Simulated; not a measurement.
**Si: the effect of functional**

The system is Si.

```
Si
1.0
    -3.25756    3.25756    1.88314
     3.25756   -3.25756    1.88314
     3.25756    3.25756   -1.88314
Si
4
Direct
  0.82120 0.17880 0.00000
  0.17880 0.82120 0.00000
  0.82120 0.82120 0.64240
  0.17880 0.17880 0.35760
```

This isn't the form of Si at room conditions, which is diamond.

The cell isn't the ideal one: volume scaled by 0.94.

Alike in all runs:

| Item | Value |
| --- | --- |
| Program | unnamed code |
| Task | single point |
| Potentials or basis | built-in PAW |
| k mesh | 8 × 8 × 8 |
| Occupations | fermi-dirac, width 0.05 eV |
| Spin | no spin polarisation |

Task: One run gave: gap on the mesh 0.01 eV; pressure 5.7 GPa; largest force 0.08 eV/Å. Which functional did it use?
A. LDA
B. PBEsol
C. r2SCAN

Result: B.

| functional | cutoff | gap on the mesh (eV) | pressure (GPa) | largest force (eV/Å) |
| --- | --- | --- | --- | --- |
| LDA | 420 eV (not typed: the program's choice for these potentials) | 0.04 | 3.9 | 0.07 |
| PBEsol | 420 eV (not typed: the program's choice for these potentials) | 0.01 | 5.7 | 0.08 |
| r2SCAN | 500 eV (not typed: the program's choice for these potentials) | 0.23 | 6.4 | 0.10 |

Caveats: the PAW data sets come from PBE, with cores solved anew for the run's functional, which leaves a small shift of forces and pressure.

A k mesh can miss the band edges.

Wall times with 4 atoms in the input: PBEsol single point, 2.3 s; LDA single point, 2.9 s; r2SCAN single point, 6.9 s. They ran on one thread of Intel Xeon at 2.3 GHz. Launch command: `dft run input.yaml --threads 1 --pin off --max-ram 3584MiB --backend cpu --events-out ev --progress --plain --runs-dir out`. The times give a sense of scale, and aren't a controlled comparison. The hosts were shared with other jobs. The program was a development build.
